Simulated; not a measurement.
## TbSb: band structure with r2SCAN

TbSb:

```xyz
2
Lattice="0.0000 3.0850 3.0850 3.0850 0.0000 3.0850 3.0850 3.0850 0.0000" Properties=species:S:1:pos:R:3 pbc="T T T"
Tb    3.0850    3.0850    3.0850
Sb    0.0000    0.0000    0.0000
```

```yaml
Program: an electronic-structure code
Task: band structure
Functional: r2SCAN
Potentials_or_basis: built-in PAW
Cutoff: "500 eV (not typed: the program's choice for these potentials)"
k_mesh: 8 × 8 × 8
Occupations: fermi-dirac, width 0.05 eV
Spin: collinear spin, ferromagnetic start
Starting_moments: "[6.0, 0.0] μB"
Path: "[[\"G\", \"X\", \"W\", \"K\", \"G\", \"L\", \"U\", \"W\", \"L\", \"K\"], [\"U\", \"X\"]]"
Points_for_each_segment_of_the_path: 14
```

The pressure is 2.2 GPa and the band gap on the k mesh is none (metal or under the smearing width). The net moment is 5.99 μB per cell, the absolute moment is 6.12 μB per cell and the site moments are Tb +5.99; Sb -0.06 μB.

Levels at the corners of the path, in eV from the Fermi level:
Spin up:
```tsv
point	band 17	band 18	band 19	band 20	band 21	band 22	band 23
Γ	-4.28	0.87	0.87	0.87	1.23	1.23	1.23
X	-4.25	-2.94	-0.67	-0.67	-0.40	2.57	3.19
W	-4.25	-2.46	-2.46	-2.45	2.66	2.66	2.94
K	-4.25	-2.80	-2.73	-1.48	1.23	3.59	3.81
Γ	-4.28	0.87	0.87	0.87	1.23	1.23	1.23
L	-4.48	-4.26	-2.08	-2.08	3.28	3.28	3.59
U	-4.25	-2.80	-2.73	-1.48	1.23	3.59	3.81
W	-4.25	-2.46	-2.46	-2.45	2.66	2.66	2.94
L	-4.48	-4.26	-2.08	-2.08	3.28	3.28	3.59
K	-4.25	-2.80	-2.73	-1.48	1.23	3.59	3.81
U	-4.25	-2.80	-2.73	-1.48	1.23	3.59	3.81
X	-4.25	-2.94	-0.67	-0.67	-0.40	2.57	3.19
```
Spin down:
```tsv
point	band 11	band 12	band 13	band 14	band 15	band 16	band 17	band 18
Γ	-0.85	-0.31	-0.31	-0.31	1.61	1.61	1.61	1.73
X	-2.71	-0.89	-0.89	-0.77	-0.03	0.51	0.71	0.71
W	-2.31	-2.27	-2.27	-0.77	0.49	0.49	0.55	1.47
K	-2.64	-2.52	-1.38	-0.78	0.48	0.50	0.57	1.26
Γ	-0.85	-0.31	-0.31	-0.31	1.61	1.61	1.61	1.73
L	-4.27	-1.83	-1.83	-0.80	0.50	0.53	0.53	1.49
U	-2.64	-2.52	-1.38	-0.78	0.48	0.50	0.57	1.26
W	-2.31	-2.27	-2.27	-0.77	0.49	0.49	0.55	1.47
L	-4.27	-1.83	-1.83	-0.80	0.50	0.53	0.53	1.49
K	-2.64	-2.52	-1.38	-0.78	0.48	0.50	0.57	1.26
U	-2.64	-2.52	-1.38	-0.78	0.48	0.50	0.57	1.26
X	-2.71	-0.89	-0.89	-0.77	-0.03	0.51	0.71	0.71
```

It took 79 s on 2 threads of Arm Neoverse V1, on a shared host, peak memory 0.95 GiB.

Caveat: the magnetic or orbital state may not be the lowest; spin-orbit coupling is left out, which moves the levels of the heavy elements; without U or exact exchange the f levels are misplaced, which can close gaps and shift moments and volumes; the PAW data sets come from PBE, with cores solved anew for the run's functional, which leaves a small shift of forces and pressure. The state reached can hang on the start; a lower one may exist.
